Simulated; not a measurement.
# Symmetry broken, then relaxed in ScAl

Theory: DFT PBE, scalar-relativistic, plane waves, PAW. The runs took a 420 eV cutoff, a Γ-centred 10×10×10 mesh and Gaussian smearing (0.15 eV). No spin polarisation. Energies are free energies at this smearing, counted from the undisturbed cell; pressure is positive in compression.

The undisturbed cell (relaxed at this level; it needn't be the usual structure):

```
Sc Al
1.0
     3.37910    0.00000    0.00000
     0.00000    3.37910    0.00000
     0.00000    0.00000    3.37910
Sc Al
1 1
Direct
  0.50000 0.50000 0.50000
  0.00000 0.00000 0.00000
```

The atoms are displaced (Å, in the unstrained cell):

| atom | ux | uy | uz |
| --- | --- | --- | --- |
| Sc1 | 0.007 | -0.008 | 0.004 |
| Al2 | -0.007 | 0.008 | -0.004 |

The cell is strained by (-0.0219, 0.0108, 0.0111, 0.0189, 0.0471, 0.0160) (xx, yy, zz, yz, xz, xy; engineering shear). Cell and atoms are then relaxed.

Task: Does the relaxation return to the undisturbed structure?

Result: Yes (up to a choice of domain or origin): same space group and volume, and an energy 0.0 meV/atom from it. The disturbance itself cost 16.8 meV/atom. The final space group reads Pm-3m (tolerance 0.05 Å) and the volume changes by -0.01 %.

Final structure:

```xyz
2
Lattice="3.3715 0.0002 0.0004 0.0001 3.3815 0.0001 0.0001 0.0001 3.3839" Properties=species:S:1:pos:R:3 pbc="T T T"
Sc    1.6858    1.6909    1.6922
Al    0.0001    3.3815    0.0001
```

The relaxation, step by step (energy from the first step; small jumps at an unchanged geometry come where the plane waves are selected anew for the new cell):

```tsv
step	ΔE (meV/atom)	largest force component (eV/Å)	pressure (GPa)
1	0.0	0.083	0.36
2	-7.9	0.063	0.50
3	-16.4	0.002	-0.31
4	-16.7	0.000	-0.01
5	-16.8	0.000	-0.01
```

Cost: 3 runs of about 2.2 core-minutes in all, on Intel Xeon Platinum 8175M (Skylake/Cascade Lake) (shared hosts).